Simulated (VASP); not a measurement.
B2W under changes of volume

One of the cells (8.692 Å³/atom); the others are scaled copies at fixed shape and fractional positions:

```
CELL_PARAMETERS angstrom
3.02221 0.00000 0.00000
-1.51111 2.61731 0.00000
0.00000 0.00000 3.29638
ATOMIC_POSITIONS crystal
W 0.00000 0.00000 0.00000
B 0.66667 0.33333 0.50000
B 0.33333 0.66667 0.50000
```

```yaml
Program: VASP 6.6.1
Functional: PBEsol
Potentials_or_basis: VASP PAW PBE potentials, release 64 (W_sv, B)
Cutoff: 520 eV
k_mesh: 8 × 8 × 8
Occupations: fermi-dirac, width 0.05 eV
Spin: no spin polarisation
```

```csv
volume (Å³/atom),energy over the lowest point (meV/atom),pressure (GPa)
8.344,?,?
8.518,3.91,7.2
8.692,0.00,0.0
8.865,3.52,-6.5
9.039,13.79,-12.4
```

Question: What does the run at 8.344 Å³/atom give?

Answer: Energy over the lowest point 16.07 meV/atom; pressure 15.2 GPa.

Worked out: A Birch-Murnaghan fit of order 2 (a polynomial in V^(-2/3)) to the other rows has its minimum at 8.69 Å³/atom with B0 = V·E''(V) = 343 GPa at fixed shape and positions, which overstates the stiffness. It gives 16.07 meV/atom at 8.344 Å³/atom, against the run's 16.07, and -dE/dV = 15.3 GPa, against 15.2.

Energies are extrapolated to zero smearing.

Caveats: the PAW data sets were made with another functional, which shifts forces and pressure a little.

Timing: 5 timed runs behind this (PBEsol equation of state; inputs of 3 atoms) needed 16 to 25 s of wall time each (median 18 s), on one MPI rank of AMD EPYC 7R13 (Zen 3). Launch command: `mpirun -np 1 vasp_std > vasp.out`. The hosts were shared with other jobs.
